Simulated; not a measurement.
Runs of the program on Zn2SeS. The structure is trigonal, space group R3m (No. 160). Conventional cell: a = 3.907 Å, b = 3.907 Å, c = 19.151 Å, α = 90.00°, β = 90.00°, γ = 120.00°. Around Se (site symmetry 3m) lie 4 Zn at 2.42 to 2.45 Å. Zn (site symmetry 3m) has 3 S at 2.37 Å and 1 Se at 2.45 Å as nearest neighbours. Zn (site symmetry 3m) is surrounded by 1 S at 2.33 Å and 3 Se at 2.42 Å. S (site symmetry 3m) has 4 Zn at 2.33 to 2.37 Å as nearest neighbours. The cell comes from a database or a generator and needn't be the stable form of this composition.

```csv
task,level,spin,cell,cutoff (eV),smearing,atoms under strain,points for each segment of the path,gap on the mesh (eV),pressure (GPa),relaxed volume (Å³/atom)
relaxation of cell and atoms,PBEsol+D3(BJ)-ATM,off,relaxed,420,fermi-dirac 0.05 eV,-,-,1.52,0.0,20.23
relaxation of cell and atoms,PBEsol,off,relaxed,420,fermi-dirac 0.05 eV,-,-,(b),0.0,20.74
relaxation of cell and atoms,PBEsol+D3(BJ),off,relaxed,420,fermi-dirac 0.05 eV,-,-,(a),0.0,20.14
elastic constants,PBEsol,off,as given,420,fixed,relaxed,-,1.36,-1.2,-
Born charges and dielectric tensor,PBEsol,off,as given,420,fixed,-,-,1.37,-,-
band structure,PBEsol,"SOC, no magnetisation",as given,420,fermi-dirac 0.05 eV,-,14,1.26,-1.2,-
relaxation of cell and atoms,PBEsol+D4,off,relaxed,420,fermi-dirac 0.05 eV,-,-,1.49,0.0,(c)
```

Alike in all rows: potentials or basis built-in PAW; k mesh 8 × 8 × 8.

Fill in the values left out.

(a) 1.53; (b) 1.43; (c) 20.36.

Caveats: the PAW data sets come from PBE, with cores solved anew for the run's functional, which leaves a small shift of forces and pressure; the plane-wave basis is chosen anew once the cell has moved, so the energies of steps on either side of that aren't comparable (some runs).

A k mesh can miss the band edges, and rows without SOC leave out spin-orbit coupling on Se.

Run times: 7 timed runs behind this (inputs of 4 atoms) took 15 s to 6.3 min of wall time each (median 21 s), on 2 threads of various AMD EPYC and Intel Xeon processors. For example: PBEsol cell relaxation, 15 s; PBEsol+D4 cell relaxation, 19 s; PBEsol+D3(BJ) cell relaxation, 21 s; PBEsol band structure with spin-orbit coupling, 82 s; PBEsol elastic-constant run, 6.3 min. Each time covers all that its run computed. The hosts were shared with other jobs. The program was a development build.
